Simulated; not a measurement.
Crystal: Mo2N.

```xyz
6
Lattice="-2.1000 2.1000 4.0000 2.1000 -2.1000 4.0000 2.1000 2.1000 -4.0000" Properties=species:S:1:pos:R:3 pbc="T T T"
Mo    0.0000    0.0000    5.9360
Mo    2.1000    0.0000    3.9360
Mo    2.1000    0.0000    0.0640
Mo    0.0000    0.0000    2.0640
N     0.0000    2.1000    2.0000
N     0.0000    0.0000    0.0000
```

| Property | Result |
| --- | --- |
| Program | unnamed code |
| Task | relaxation of cell and atoms |
| Functional | revPBE |
| Potentials or basis | built-in PAW |
| Cutoff | 420 eV (not typed: the program's choice for these potentials) |
| k mesh | 9 × 9 × 9 |
| Occupations | fermi-dirac, width 0.05 eV |
| Spin | no spin polarisation |

At the start: volume 11.76 Å³/atom.

**Question.** Where does the relaxation end?

**Answer.** It ends after 8 steps and the volume is 12.22 Å³/atom (+3.9 %); space group I4_1/amd (No. 141, to 0.05 Å).

The path:
| step | energy change (eV) | largest force (eV/Å) | volume (Å³) |
| --- | --- | --- | --- |
| 1 | 0.0000 | 0.4268 | 70.56 |
| 2 | -0.0710 | 0.2383 | 75.17 |
| 3 | -0.1196 | 0.1624 | 73.51 |
| 4 | -0.1250 | 0.0062 | 73.35 |
| 5 | -0.1251 | 0.0013 | 73.31 |
| 6 | -0.1307 | 0.0012 | 73.31 |
| 7 | -0.1307 | 0.0002 | 73.34 |
| 8 | -0.1307 | 0.0002 | 73.34 |

Final structure:
```
CELL_PARAMETERS angstrom
-2.13327 2.13327 4.02878
2.13327 -2.13327 4.02878
2.13327 2.13327 -4.02878
ATOMIC_POSITIONS crystal
Mo 0.73934 0.73934 0.00000
Mo 0.48934 0.98934 0.50000
Mo 0.01066 0.51066 0.50000
Mo 0.26066 0.26066 0.00000
N 0.75000 0.25000 0.50000
N 0.00000 0.00000 0.00000
```

Caveat: the plane-wave basis is chosen anew once the cell has moved, so the energies of steps on either side of that aren't comparable; the PAW data sets come from PBE, with cores solved anew for the run's functional, which leaves a small shift of forces and pressure.

The revPBE cell relaxation behind this (6 atoms in its input) took 60 s on 2 threads of Arm Neoverse V1, with a peak memory of 0.47 GiB. Launch command: `dft run input.yaml --threads 2 --pin off --max-ram 5632MiB --backend cpu --events-out ev --progress --plain --runs-dir out`. The host was shared, and the program was a development build.
